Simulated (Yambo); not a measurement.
# GaAs (Pmm2) in Yambo: notebook, part 2 of 2

Yambo 5.3.0.

## Step 3: Optical spectrum, PBE

optics3.in

```
optics
chi
Chimod= "IP"
% BndsRnXd
 1 | 34 |
%
% LongDrXd
 0 | 1 | 0 |
%
% QpntsRXd
 1 | 1 |
%
% EnRngeXd
 0 | 15 | eV
%
% DmRngeXd
 0.3 | 0.3 | eV
%
ETStpsXd= 150
```

scf.in

```
&CONTROL
  calculation = 'scf'
  prefix = 'pwscf'
  outdir = './tmp'
  pseudo_dir = './pseudo'
/
&SYSTEM
  ibrav = 0
  nat = 2
  ntyp = 2
  ecutwfc = 84
  nbnd = 21
  occupations = 'smearing'
  smearing = 'fd'
  degauss = 0.00367493
  force_symmorphic = .true.
/
&ELECTRONS
  conv_thr = 4d-10
  electron_maxstep = 120
  mixing_beta = 0.5
/
ATOMIC_SPECIES
As    74.9216 As.upf
Ga    69.7230 Ga.upf
CELL_PARAMETERS angstrom
   2.6750630000    0.0000000000    0.0000000000
   0.0000000000    5.2694780000    0.0000000000
   0.0000000000    0.0000000000    2.8221000000
ATOMIC_POSITIONS crystal
As     0.0000000000    0.0000000000    0.0006130000
Ga     0.0000000000    0.5000000000    0.6493870000
K_POINTS automatic
10 6 10 0 0 0
```

nscf.in

```
&CONTROL
  calculation = 'nscf'
  prefix = 'pwscf'
  outdir = './tmp'
  pseudo_dir = './pseudo'
/
&SYSTEM
  ibrav = 0
  nat = 2
  ntyp = 2
  ecutwfc = 84
  nbnd = 34
  occupations = 'smearing'
  smearing = 'fd'
  degauss = 0.00367493
  force_symmorphic = .true.
/
&ELECTRONS
  conv_thr = 1d-08
  diago_full_acc = .true.
  diago_thr_init = 1d-06
/
ATOMIC_SPECIES
As    74.9216 As.upf
Ga    69.7230 Ga.upf
CELL_PARAMETERS angstrom
   2.6750630000    0.0000000000    0.0000000000
   0.0000000000    5.2694780000    0.0000000000
   0.0000000000    0.0000000000    2.8221000000
ATOMIC_POSITIONS crystal
As     0.0000000000    0.0000000000    0.0006130000
Ga     0.0000000000    0.5000000000    0.6493870000
K_POINTS automatic
10 6 10 0 0 0
```

Potentials or basis: PseudoDojo 0.4.1 SR PBE standard.

Run with:

```
> OMP_NUM_THREADS=1 pw.x -in scf.in > scf.out
> OMP_NUM_THREADS=1 pw.x -in nscf.in > nscf.out
> cd tmp/pwscf.save; p2y; mv SAVE ../..; cd ../..
> OMP_NUM_THREADS=1 yambo
> OMP_NUM_THREADS=1 yambo -F optics3.in -J optics3 -C optics3_out
```

Yambo's report:

```text
[... sections 02.01 to 02.04 as in the set-up run ...]

  [02.05] Energies & Occupations
  ==============================

  [X] === General ===
  [X] Electronic Temperature                        :  0.258606E-1   300.100    [eV K]
  [X] Bosonic    Temperature                        :  0.258606E-1   300.100    [eV K]
  [X] Finite Temperature mode                       : yes
  [X] El. density                                   :  0.70386E+24 [cm-3]
  [X] Fermi Level                                   :  10.86841 [eV]

  [X] === Gaps and Widths ===
  [X] Conduction Band Min                           :  10.86841 [eV]
  [X] Valence Band Max                              :  10.86841 [eV]
  [X] Filled Bands                                  :  12
  [X] Metallic Bands                                :  13  16
  [X] Empty Bands                                   :   17   34

  [X] === Metallic Characters ===
  [X] N of el / N of met el                         :  28.00000   4.02843
  [X] Average metallic occ.                         :  0.251777

  [WARNING] [X] Metallic system

 [03] Transferred momenta grid and indexing
 ==========================================

 IBZ Q-points                                      :  144
 BZ  Q-points                                      :   600

 K/Q-points units:
 rlu = crystal or reduced units; cc = cartesian coordinates; iku = interal k-units

 Q [  1]        [rlu]:  0.000000  0.000000  0.000000
 Q [  2]        [rlu]:  0.000000  0.000000  0.100000
 Q [  3]        [rlu]:  0.000000  0.000000  0.200000
 Q [  4]        [rlu]:  0.000000  0.000000  0.300000
 Q [  5]        [rlu]:  0.000000  0.000000  0.400000
 Q [  6]        [rlu]:  0.000000  0.000000 -0.500000
[... 42 lines left out ...]
 Q [ 49]        [rlu]:  0.200000  0.000000  0.000000
 Q [ 50]        [rlu]:  0.200000  0.000000  0.100000

 Remaining 94 points informations can be written running with -fatlog

 [04] Dipoles
 ============

  [04.01] Setup: observables and procedures
  =========================================

  [WF-Oscillators/G space/Transverse up loader] Normalization (few states)  min/max  :  0.32320E-17   1.0000

  [WR./optics3//ndb.dipoles]------------------------------------------------------
   Brillouin Zone Q/K grids (IBZ/BZ)                :   144   600   144   600
   RL vectors                                       :   4543 [WF]
   Fragmentation                                    : yes
   Electronic Temperature                           :  300.1000 [K]
   Bosonic    Temperature                           :  300.1000 [K]
   DIP band range                                   :    1   34
   DIP band range limits                            :  16  13
   DIP e/h energy range                             : -1.000000 -1.000000 [eV]
   RL vectors in the sum                            :   4543
   [r,Vnl] included                                 : yes
   Bands ordered                                    : yes
   Direct v evaluation                              : no
   Approach used                                    : G-space v
   Dipoles computed                                 : R V P [G-space]
   Wavefunctions                                    : Perdew, Burke & Ernzerhof(X)+Perdew, Burke & Ernzerhof(C)

  [WARNING] [r,Vnl^pseudo] included in position and velocity dipoles.

  [WARNING] In case H contains other non local terms, these are neglected

 [05] Optics
 ===========

 [X-CG] R(p) Tot o/o(of R):   34825  173915     100

 [WARNING] The system is a metal but Drude term not included.
```

o-optics3.eps_q1_ip:

```text
# Absorption @ Q(1):   0.00000000      1.00000000      0.00000000    [q->0 direction]
#
# [ X ] Hartree size                              :  1
# [GEN] GF Energies                               : Perdew, Burke & Ernzerhof(X)+Perdew, Burke & Ernzerhof(C)
# [GEN] Green`s Function                          : Retarded
#
# [GEN] Gauge                                     : Length
# [GEN] [r,Vnl] included                          : yes
#
#    E[1] [eV]          Im(eps)            Re(eps)
#
        0.000000          -0.17030E-14        130.2505
        0.100671           32.18369           122.0126
        0.201342           54.22602           100.1711
        0.302013           60.32781           75.86376
        0.402685           56.71236           58.82617
        0.503356           50.63089           49.04251
[... 142 lines left out ...]
        14.89933           0.365425           0.079527
        15.00000           0.368290           0.087202
#
```

Wall time 3.3 min (1 thread of Arm Neoverse V2, shared host); peak memory 0.3 GiB.

What came out:

```yaml
Band_gap_on_the_k_mesh_mean-field_level: none (metal or under the smearing width)
```

Dielectric function (along the field direction of the input):
```
energy (eV)  real part  imaginary part
       0.30      75.86           60.33
       1.01      48.94           48.69
       1.81      -6.69           46.86
       2.62     -12.54           18.68
       3.32     -10.69           11.81
       4.13      -5.71            6.09
       4.93      -4.49            6.58
       5.64      -5.08            4.08
       6.44      -4.06            2.95
       7.25      -2.79            1.85
       7.95      -1.96            1.37
       8.76      -1.34            1.16
       9.56      -0.95            1.20
      10.27      -0.98            1.13
      11.07      -0.60            0.81
      11.88      -0.63            0.80
      12.58      -0.31            0.58
      13.39      -0.30            0.58
      14.19      -0.11            0.36
      15.00       0.09            0.37
```

Caveat: the intraband (Drude) term of the metal is left out; the ground state has no gap, which makes the many-body step unreliable; spectra need much finer meshes, so this one isn't converged; independent-particle spectra lack excitons.

## Step 4: Optical spectrum, PBE

optics4.in

```
optics
chi
Chimod= "HARTREE"
% BndsRnXd
 1 | 34 |
%
NGsBlkXd= 2 Ry
% LongDrXd
 0 | 1 | 0 |
%
% QpntsRXd
 1 | 1 |
%
% EnRngeXd
 0 | 15 | eV
%
% DmRngeXd
 0.1 | 0.1 | eV
%
ETStpsXd= 300
```

scf.in is that of step 3.

nscf.in is that of step 3.

Potentials or basis: PseudoDojo 0.4.1 SR PBE standard.

Run with:

```
> OMP_NUM_THREADS=1 pw.x -in scf.in > scf.out
> OMP_NUM_THREADS=1 pw.x -in nscf.in > nscf.out
> cd tmp/pwscf.save; p2y; mv SAVE ../..; cd ../..
> OMP_NUM_THREADS=1 yambo
> OMP_NUM_THREADS=1 yambo -F optics4.in -J optics4 -C optics4_out
```

Yambo's report:

```text
[... sections 02.01 to 02.04 as in the set-up run ...]

  [02.05] Energies & Occupations
  ==============================

  [X] === General ===
  [X] Electronic Temperature                        :  0.258606E-1   300.100    [eV K]
  [X] Bosonic    Temperature                        :  0.258606E-1   300.100    [eV K]
  [X] Finite Temperature mode                       : yes
  [X] El. density                                   :  0.70386E+24 [cm-3]
  [X] Fermi Level                                   :  10.86841 [eV]

  [X] === Gaps and Widths ===
  [X] Conduction Band Min                           :  10.86841 [eV]
  [X] Valence Band Max                              :  10.86841 [eV]
  [X] Filled Bands                                  :  12
  [X] Metallic Bands                                :  13  16
  [X] Empty Bands                                   :   17   34

  [X] === Metallic Characters ===
  [X] N of el / N of met el                         :  28.00000   4.02843
  [X] Average metallic occ.                         :  0.251777

  [WARNING] [X] Metallic system

 [03] Transferred momenta grid and indexing
 ==========================================

 IBZ Q-points                                      :  144
 BZ  Q-points                                      :   600

 K/Q-points units:
 rlu = crystal or reduced units; cc = cartesian coordinates; iku = interal k-units

 Q [  1]        [rlu]:  0.000000  0.000000  0.000000
 Q [  2]        [rlu]:  0.000000  0.000000  0.100000
 Q [  3]        [rlu]:  0.000000  0.000000  0.200000
 Q [  4]        [rlu]:  0.000000  0.000000  0.300000
 Q [  5]        [rlu]:  0.000000  0.000000  0.400000
 Q [  6]        [rlu]:  0.000000  0.000000 -0.500000
[... 42 lines left out ...]
 Q [ 49]        [rlu]:  0.200000  0.000000  0.000000
 Q [ 50]        [rlu]:  0.200000  0.000000  0.100000

 Remaining 94 points informations can be written running with -fatlog

 [04] Dipoles
 ============

  [04.01] Setup: observables and procedures
  =========================================

  [WF-Oscillators/G space/Transverse up loader] Normalization (few states)  min/max  :  0.32320E-17   1.0000

  [WR./optics4//ndb.dipoles]------------------------------------------------------
   Brillouin Zone Q/K grids (IBZ/BZ)                :   144   600   144   600
   RL vectors                                       :   4543 [WF]
   Fragmentation                                    : yes
   Electronic Temperature                           :  300.1000 [K]
   Bosonic    Temperature                           :  300.1000 [K]
   DIP band range                                   :    1   34
   DIP band range limits                            :  16  13
   DIP e/h energy range                             : -1.000000 -1.000000 [eV]
   RL vectors in the sum                            :   4543
   [r,Vnl] included                                 : yes
   Bands ordered                                    : yes
   Direct v evaluation                              : no
   Approach used                                    : G-space v
   Dipoles computed                                 : R V P [G-space]
   Wavefunctions                                    : Perdew, Burke & Ernzerhof(X)+Perdew, Burke & Ernzerhof(C)

  [WARNING] [r,Vnl^pseudo] included in position and velocity dipoles.

  [WARNING] In case H contains other non local terms, these are neglected

 [05] Optics
 ===========

 [X-CG] R(p) Tot o/o(of R):   34825  173915     100

 [WARNING] The system is a metal but Drude term not included.
```

It took 3.7 min on 1 thread of Arm Neoverse V2, shared host; peak memory 1.1 GiB.

What came out:

| Item | Value |
| --- | --- |
| Band gap on the k mesh, mean-field level | none (metal or under the smearing width) |

Dielectric function (along the field direction of the input):
```csv
energy (eV),real part,imaginary part
0.25,45.60,167.84
0.60,26.76,38.01
1.00,68.03,31.82
1.35,-35.14,137.21
1.76,-6.67,46.06
2.11,-42.92,40.19
2.51,-15.49,13.58
2.86,-12.77,16.73
3.26,-13.19,13.51
3.61,-11.00,6.53
4.01,-7.26,4.11
4.36,-4.40,5.15
4.77,-3.51,6.85
5.17,-4.32,6.16
5.52,-6.52,4.13
5.92,-4.06,2.05
6.27,-4.24,4.22
6.67,-4.12,1.49
7.02,-2.77,1.88
7.42,-2.66,1.23
7.78,-2.51,0.87
8.18,-1.61,1.01
8.53,-1.79,0.87
8.93,-1.39,0.74
9.28,-1.02,0.69
9.68,-0.85,0.70
10.08,-0.78,0.85
10.43,-0.95,0.97
10.84,-0.69,0.45
11.19,-0.47,0.47
11.59,-0.25,0.53
11.94,-0.33,0.73
12.34,-0.37,0.33
12.69,-0.09,0.32
13.09,0.07,0.38
13.44,0.03,0.52
13.85,0.02,0.36
14.20,0.10,0.37
14.60,0.23,0.33
15.00,0.22,0.51
```

Caveat: the intraband (Drude) term of the metal is left out; the ground state has no gap, which makes the many-body step unreliable; spectra need much finer meshes, so this one isn't converged; these spectra lack excitons.

## Step 5: The runs side by side

| direction of the field or of q to 0 | broadening | kernel | top of the energy range | energy points | gap on the mesh (eV) |
| --- | --- | --- | --- | --- | --- |
| x + y | 0.1 eV | adiabatic LDA | 30 eV | 150 | none |
| y | 0.3 eV | none (independent particles) | 15 eV | 150 | none |
| y | 0.1 eV | Hartree (RPA with local fields) | 15 eV | 300 | none |

Alike in all rows: task optical spectrum; level PBE; potentials or basis PseudoDojo 0.4.1 SR PBE standard; no spin polarisation; cell as given; k mesh 10 × 6 × 10; cutoff (eV) 1143; smearing fermi-dirac 0.05 eV.

Every run on the cell as given and a fine mesh finds a metal.

Caveats: the intraband (Drude) term of the metal is left out; the ground state has no gap, which makes the many-body step unreliable; spectra need much finer meshes, so this one isn't converged; these spectra lack excitons (some runs); the LDA kernel is used on GGA states, which is inconsistent by a few percent (some runs); independent-particle spectra lack excitons (some runs).

Total energies depend on the potentials used, so only differences within one code and one set of settings carry meaning.
